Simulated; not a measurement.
CdTe:

```
Te Cd
1.0
     4.63327    0.00000    0.00000
    -2.31663    4.01253    0.00000
     0.00000    0.00000    7.60243
Te Cd
2 2
Cartesian
  2.3166 1.3375 6.6494
  0.0000 2.6750 2.8481
  2.3166 1.3375 3.8040
  0.0000 2.6750 0.0028
```

Measurements of this composition are mostly on another form, of space group No. 216.

Base run:

| Item | Value |
| --- | --- |
| Program | unnamed code |
| Functional | r2SCAN |
| Potentials or basis | all-electron LAPW, scalar-relativistic |
| Cutoff | 226 eV (chosen from the basis error) |
| Basis error allowed | 0.002 eV/atom |
| k mesh | 7 × 7 × 4 |
| Occupations | fermi-dirac, width 0.05 eV |
| Spin | no spin polarisation |

Its results: band gap on the k mesh 1.21 eV, direct; pressure -0.1 GPa.

Question: The run is repeated on the same cell with these changes: functional from r2SCAN to PBEsol. What comes out?

Answer: Band gap on the k mesh 0.59 eV, direct; pressure -1.3 GPa.

r2SCAN gives the wider gap, since meta-GGAs in the generalised Kohn-Sham scheme recover part of the derivative discontinuity.

Caveats: spin-orbit coupling is left out, which moves the levels of the heavy elements.

Wall times with 4 atoms in the input: PBEsol band structure, 30 s; r2SCAN band structure, 35 s. They ran on 2 threads of Intel Xeon Platinum 8375C (Ice Lake). Each time covers all that its run computed. The hosts were shared with other jobs. The program was a development build.
